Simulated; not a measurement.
Runs of the program on CrB. It takes space group Cmcm (No. 63, orthorhombic). The conventional cell has a = 2.969 Å, b = 7.858 Å, c = 2.932 Å, α = 90.00°, β = 90.00°, γ = 90.00°. Cr (site symmetry m2m) has 7 B at 2.18 to 2.28 Å as nearest neighbours. Around B (site symmetry m2m) lie 2 B at 1.79 Å.

```csv
spin,fixed moment (μB),k mesh,gap on the mesh (eV),pressure (GPa),moment (μB),largest force (eV/Å)
off,-,10 × 10 × 9,none,-14.2,-,0.04
"non-collinear, random start",-,7 × 7 × 7,none,-14.2,0.00,-
"collinear, program default start",0.0,8 × 8 × 8,-,-14.2,0.00,0.02
"collinear, ferromagnetic start",3.0,8 × 8 × 8,-,-1.5,3.00,0.40
"collinear, ferromagnetic start",12.0,8 × 8 × 8,-,137.4,12.00,2.34
"collinear, ferromagnetic start",6.0,8 × 8 × 8,-,32.3,6.00,0.60
"collinear, ferromagnetic start",4.5,8 × 8 × 8,-,13.8,4.50,(b)
"collinear, ferromagnetic start",1.5,8 × 8 × 8,-,(a),1.50,0.19
```

Alike in all rows: task single point; level PBEsol; potentials or basis built-in PAW; cell as given; cutoff (eV) 420; smearing fermi-dirac 0.05 eV.

Q: Estimate the missing entries.

A: (a) -11.2; (b) 0.66.

Caveats: the PAW data sets come from PBE, with cores solved anew for the run's functional, which leaves a small shift of forces and pressure; the total moment is fixed, so each spin has its own Fermi level (some runs); the thresholds are loose for stress (some runs); the pressure on the cell as given is tens of GPa (some runs); the starting moments weren't kept (some runs); forces of over 1 eV/Å show positions far from the minimum, so gaps and moduli don't describe the material at rest (some runs).

A gap of «none» marks a metal or a gap under the smearing width.

Timing: 8 timed runs behind this (PBEsol single point; inputs of 4 atoms) needed 5.8 to 59 s of wall time each (median 13 s), on 2 threads of Intel Xeon at 2.5 GHz (Skylake/Cascade Lake). Launch command: `dft run input.yaml --threads 2 --pin off --max-ram 5632MiB --backend cpu --events-out ev --progress --plain --runs-dir out`. The hosts were shared, so the times are rough. The program was a development build.
